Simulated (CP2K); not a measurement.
## FeO (Wuestite) under changes of volume

One of the cells (10.013 Å³/atom); the others are scaled copies at fixed shape and fractional positions:

```
Fe O
1.0
     3.04820    0.00000    0.00000
     1.52410    2.63982    0.00000
     1.52410    0.87994    2.48884
Fe O
1 1
Cartesian
  0.0000 0.0000 0.0000
  3.0482 1.7599 1.2444
```

| Item | Value |
| --- | --- |
| Program | CP2K 2026.2 |
| Functional | LDA |
| Potentials or basis | GTH_POTENTIALS Fe GTH-PADE-q16, O GTH-PADE-q6; DZVP-MOLOPT-PBE-GTH basis |
| Density cutoff | 8163 eV |
| k mesh | 11 × 11 × 11 |
| Occupations | fermi-dirac, width 0.1 eV |
| Spin | collinear spin, ferromagnetic start |
| Starting moments | [3.0, 0.0] μB |

```tsv
volume (Å³/atom)	energy over the lowest point (meV/atom)	pressure (GPa)
9.413	0.00	-3.6
9.613	7.42	-7.9
9.813	19.98	-11.7
10.013	37.09	-15.1
10.214	58.23	-18.1
10.414	?	?
10.614	110.83	-23.1
```

Task: What does the run at 10.414 Å³/atom give?

Result: Energy over the lowest point 82.95 meV/atom; pressure -20.7 GPa.

Worked out: A Birch-Murnaghan fit of order 3 (a polynomial in V^(-2/3)) to the other rows has its minimum at 9.26 Å³/atom, just outside them, with B0 = V·E''(V) = 233 GPa and B' = 4.4. It gives 82.95 meV/atom at 10.414 Å³/atom, against the run's 82.95, and -dE/dV = -21.1 GPa, against -20.7.

Energies are extrapolated to zero smearing.

Caveats: the basis of atomic orbitals isn't converged, which shifts pressures, moduli and gaps; a cell with one magnetic atom can't hold antiferromagnetic order, which such compounds often take.

Cost: 7 timed runs behind this (LDA single point; inputs of 2 atoms) needed 79 to 99 s of wall time each (median 90 s), on 2 threads of Arm Neoverse V2. Launch command: `OMP_NUM_THREADS=2 cp2k.psmp -i feo_eos.inp -o feo_eos.out`. The hosts were shared, so the times are rough.
